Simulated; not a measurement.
# All-electron card of CdCl2

```yaml
crystal:
  lattice:
    - [1.92673, 1.11240, 5.81921]
    - [-1.92673, 1.11240, 5.81921]
    - [0.00000, -2.22479, 5.81921]
  atoms:
    - { symbol: Cd, position: [0.00000, 0.00000, 0.00000] }
    - { symbol: Cl, position: [0.75000, 0.75000, 0.75000] }
    - { symbol: Cl, position: [0.25000, 0.25000, 0.25000] }
```

Atoms are numbered in the order listed.

The cell is COD entry 1011332, as deposited and not checked against the literature; nothing was relaxed. It is an old determination, and later ones may differ.

Methods: DFT, PBEsol, all-electron LAPW, scalar-relativistic; DFT, PBEsol, PAW with the program's default frozen-core files, scalar-relativistic.

For LAPW: a Γ-centred 8×8×8 k mesh, Fermi–Dirac smearing of 0.02 eV, basis error target 1 meV/atom, no spin polarisation. PAW takes a cutoff of 420 eV at this cell (files made with PBE, cores remade for this functional). The runs share mesh, smearing and spin set-up. Values come from LAPW unless marked.

* Pressure at this cell: -1.43 GPa
* Band gap: 3.26 eV, indirect from F (0.5, 0, 0.5) to Γ
* Stress xx, yy, zz (compression positive): -1.54, -1.54, -1.20 GPa
* Largest force: 0.325 eV/Å on Cl2
* Smallest direct gap on the path: 3.47 eV
* Löwdin charges (with 0.19 e of the cell spilling out of the atomic basis, so their sizes and signs hang on that basis): Cd1 1.32, Cl2 -0.57 e
* Bader charges (from the PAW run): Cd1 +1.10, Cl2 -0.55 e
* Volume per atom: 24.94 Å³

Time and hardware: of two timed runs behind this (inputs of 3 atoms), the shorter needed 19 s of wall time and the longer 27 s, on one thread of Intel Xeon 6975P-C (Granite Rapids). Launch command: `dft run input.yaml --threads 1 --pin off --max-ram 4096MiB --backend cpu --events-out ev --progress --plain --runs-dir out`. The hosts were shared with other jobs. The program was a development build.
